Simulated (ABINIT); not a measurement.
Runs of ABINIT 10.8.3 (patched build) on TiTe2. It takes space group P-3m1 (No. 164, trigonal). Conventional cell: a = 3.777 Å, b = 3.777 Å, c = 6.498 Å, α = 90.00°, β = 90.00°, γ = 120.00°. Te (site symmetry 3m) is surrounded by 3 Ti at 2.77 Å. Around Ti (site symmetry -3m) lie 6 Te at 2.77 Å. 

| task | level | potentials or basis | cutoff (eV) | fine-grid cutoff | gap on the mesh (eV) | pressure (GPa) | largest force (eV/Å) |
| --- | --- | --- | --- | --- | --- | --- | --- |
| positron lifetime | PBEsol | JTH PAW PBE v2.0 | 354 | 707.496 eV | none | -2.2 | 0.16 |
| single point | LDA | PseudoDojo NC SR LDA v0.4.1 standard | 952 | - | none | - | 0.37 |
| single point | PBEsol | PseudoDojo NC SR PBEsol v0.4.1 standard | 1034 | - | none | (b) | 0.18 |
| positron lifetime | LDA | JTH PAW LDA v2.0 | 354 | 707.496 eV | none | -4.0 | (a) |

Alike in all rows: no spin polarisation; cell as given; k mesh 6 × 6 × 3; smearing fermi-dirac 0.05 eV.

Task: Fill in the values left out.

Result: (a) 0.35; (b) -2.3.

Caveats: the PAW basis is incomplete for the positron (some runs); this functional lacks dispersion, which binds the layers, so the pressure and a relaxed spacing across them are unreliable (some runs); the PAW data sets were made with another functional, which shifts forces and pressure a little (some runs).

A k mesh can miss the band edges, and the runs leave out spin-orbit coupling on Te.

A gap of «none» marks a metal or a gap under the smearing width.

The runs don't all hold the same shells in valence.

Runs at the PBE level aren't shown here.

Time and hardware: 4 timed runs behind this (inputs of 3 atoms) needed 12 s to 1.9 min of wall time each, on 1 to 4 threads or MPI ranks of various Arm Neoverse and Intel Xeon processors. Among them: PBEsol single point, 37 s on 4 MPI ranks; LDA single point, 1.9 min on one thread. Launch command of the longest: `abinit run.abi > log 2>&1`. This isn't a like-for-like benchmark. The hosts were shared with other jobs, which can slow a run.
